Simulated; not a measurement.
The system is Sn2Pt.

```
Pt Sn
1.0
     0.00000    3.21250    3.21250
     3.21250    0.00000    3.21250
     3.21250    3.21250    0.00000
Pt Sn
1 2
Direct
  0.00000 0.00000 0.00000
  0.75000 0.75000 0.75000
  0.25000 0.25000 0.25000
```

* Program: an electronic-structure code
* Task: relaxation of cell and atoms
* Functional: BLYP
* Dispersion: D4
* Potentials or basis: built-in PAW
* Cutoff: 420 eV (not typed: the program's choice for these potentials)
* k mesh: 7 × 7 × 7
* Occupations: fermi-dirac, width 0.05 eV
* Spin: no spin polarisation

At the start: volume 22.10 Å³/atom.

Task: How do energy, volume and symmetry change on relaxing?

Result: It ends after 4 steps and the volume is 23.34 Å³/atom (+5.6 %); space group Fm-3m (No. 225, to 0.05 Å).

The path:
```tsv
step	energy change (eV)	largest force (eV/Å)	volume (Å³)
1	0.0000	0.0000	66.31
2	-0.0581	0.0000	70.80
3	-0.0610	0.0000	70.01
4	-0.0624	0.0000	70.01
```

Final structure:
```yaml
crystal:
  lattice:
    - [0.00000, 3.27123, 3.27123]
    - [3.27123, 0.00000, 3.27123]
    - [3.27123, 3.27123, 0.00000]
  atoms:
    - { symbol: Pt, position: [0.00000, 0.00000, 0.00000] }
    - { symbol: Sn, position: [0.75000, 0.75000, 0.75000] }
    - { symbol: Sn, position: [0.25000, 0.25000, 0.25000] }
```

Caveat: the plane-wave basis is chosen anew once the cell has moved, so the energies of steps on either side of that aren't comparable; pairwise dispersion overbinds metals, which lowers pressure and volume; the PAW data sets come from PBE, with cores solved anew for the run's functional, which leaves a small shift of forces and pressure.

Timing: a run of the BLYP+D4 cell relaxation behind this (3 atoms in its input) took 8.9 s (wall time) on one thread of Intel Xeon at 2.3 GHz, with a peak memory of 0.4 GiB. Launch command: `dft run input.yaml --threads 1 --pin off --max-ram 3584MiB --backend cpu --events-out ev --progress --plain --runs-dir out`. The host was shared, so the time is rough. The program was a development build.
